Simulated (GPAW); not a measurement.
Runs of GPAW 26.7.0 on Te. It takes space group P3_121 (No. 152, trigonal). Conventional cell: a = 4.454 Å, b = 4.454 Å, c = 5.924 Å, α = 90.00°, β = 90.00°, γ = 120.00°. Around Te (site symmetry 2) lie 2 Te at 2.86 Å. 

```csv
task,level,potentials or basis,cell,k mesh,eigensolver,optimizer,fmax,max steps,band path,gap on the mesh (eV),pressure (GPa),relaxed volume (Å³/atom),largest force (eV/Å)
relaxation of cell and atoms,BLYP+D3,"PAW data sets generated in the run's folder for this functional, pw",relaxed,5 × 5 × 3,davidson,BFGS,0.02 eV/Å,100,-,0.98,0.0,(a),-
band structure,PBEsol,"PAW data sets generated in the run's folder for this functional, pw",as given,7 × 7 × 5,-,-,-,-,"GMKGALHA,LM,KH",-,-1.3,-,(b)
band structure,LDA,"the program's PAW data sets (release 1.2.1) made for this functional, other valence, pw",as given,5 × 5 × 3,-,-,-,-,"GMKGALHA,LM,KH",-,-4.4,-,0.02
band structure,PBE,"GPAW PAW data sets (gpaw-data 1.2.1), pw",as given,7 × 7 × 5,-,-,-,-,"GMKGALHA,LM,KH",-,1.1,-,(c)
relaxation of cell and atoms,revPBE+D3(BJ),"the program's PAW data sets (release 1.2.1) made for this functional, pw",relaxed,7 × 7 × 5,-,BFGS,0.05 eV/Å,40,-,0.41,-0.2,30.76,0.05
```

Alike in all rows: no spin polarisation; cutoff (eV) 600; smearing fermi-dirac 0.05 eV.

**Question.** Estimate the missing entries.

**Answer.** (a) 36.56; (b) 0.07; (c) 0.11.

Caveats: the real-space grid changes only in steps as the cell moves (some runs); spin-orbit coupling is left out, which moves the levels of the heavy elements (some runs); an odd mesh through Γ misses points on the zone boundary, where band edges often lie (some runs).

A k mesh can miss the band edges, and the runs leave out spin-orbit coupling on Te.

Not every run made on this cell is shown here.

Wall times with 3 atoms in the input: BLYP+D3 cell relaxation, 2.5 min; PBEsol band structure, 2.7 min; LDA band structure, 3.3 min; PBE band structure, 3.7 min; revPBE+D3(BJ) cell relaxation, 10 min. They ran on one thread of Arm Neoverse V1 or Intel Xeon Platinum 8488C (Sapphire Rapids). Each time covers all that its run computed. The hosts were shared, so the times are rough.
